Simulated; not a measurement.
## SnP (I4mm): several responses side by side

Conventional cell: a = 3.823 Å, b = 3.823 Å, c = 5.925 Å, α = 90.00°, β = 90.00°, γ = 90.00°. Around Sn (atom 1) lie 5 P at 2.61 to 2.73 Å. P (atom 2) has 5 Sn at 2.61 to 2.73 Å as nearest neighbours.

The program runs use the cell relaxed by PAW under their functional.

Q: What do its conduction electrons give? (PBEsol, all-electron LAPW, scalar-relativistic; a = 3.823, c = 5.925 Å; k mesh 14×14×14, fine mesh 20×20×20, Fermi-Dirac smearing of 0.100 eV, basis error target 1 meV/atom)

A: Fermi-surface sums: N(E_F) = 0.26 states/eV/atom, ħω_p (r.m.s. of x, y, z) = 7.7 eV, Fermi speed = 1.35×10⁶ m/s.

Q: How stiff is it? (PBEsol, PAW on the program's default frozen-core files (fitted under PBE), scalar-relativistic; a = 3.822, c = 5.934 Å; k mesh 18×18×18, strains of ±0.005, Fermi-Dirac smearing of 0.080 eV, cutoff 420 eV)

A: Elastic moduli (Hill averages, relaxed ions; θ_D from sound speeds over directions): B = 67.5 GPa, G = 41.9 GPa, C11 = 169 GPa, C33 = 75.7 GPa, C44 = 27.3 GPa, ν = 0.243, θ_D = 308 K.

Q: How does it vibrate? (PBEsol, PAW on the program's default frozen-core files (fitted under PBE), scalar-relativistic; a = 3.820, c = 5.934 Å; k mesh 14×14×14, Fermi-Dirac smearing of 0.050 eV, cutoff 420 eV; q mesh 2×2×2)

A: Harmonic phonons by finite displacements (negative means unstable): highest mode = 271 cm⁻¹, lowest at N = 60.6 cm⁻¹, lowest at X = 72.7 cm⁻¹, lowest at M = 60.4 cm⁻¹, lowest optical at Γ = 204 cm⁻¹, highest at Γ = 227 cm⁻¹.

Known limits: these sums move with the mesh, by several per cent and more for small sheets (Fermi surface); frozen-core PAW files fitted under PBE, their cores solved anew for the functional of the run (moduli, phonons); responses of metals move with mesh and smearing (moduli, phonons); elastic stability says nothing of phonons or of other phases (moduli).

Wall-clock times, where recorded: PBEsol band structure (2 atoms), 11 min on one thread of Arm Neoverse V1; PBEsol phonon run, 24 min on one thread of Arm Neoverse V2; PBEsol elastic-constant run (2 atoms), 69 min on one thread of AMD EPYC 7R43 (Zen 3). Launch command of the longest: `dft run input.yaml --threads 1 --pin off --max-ram 2048MiB --backend cpu --events-out ev --progress --plain --runs-dir out`. Each time covers all that its run computed. The hosts were shared with other jobs. The program was a development build.
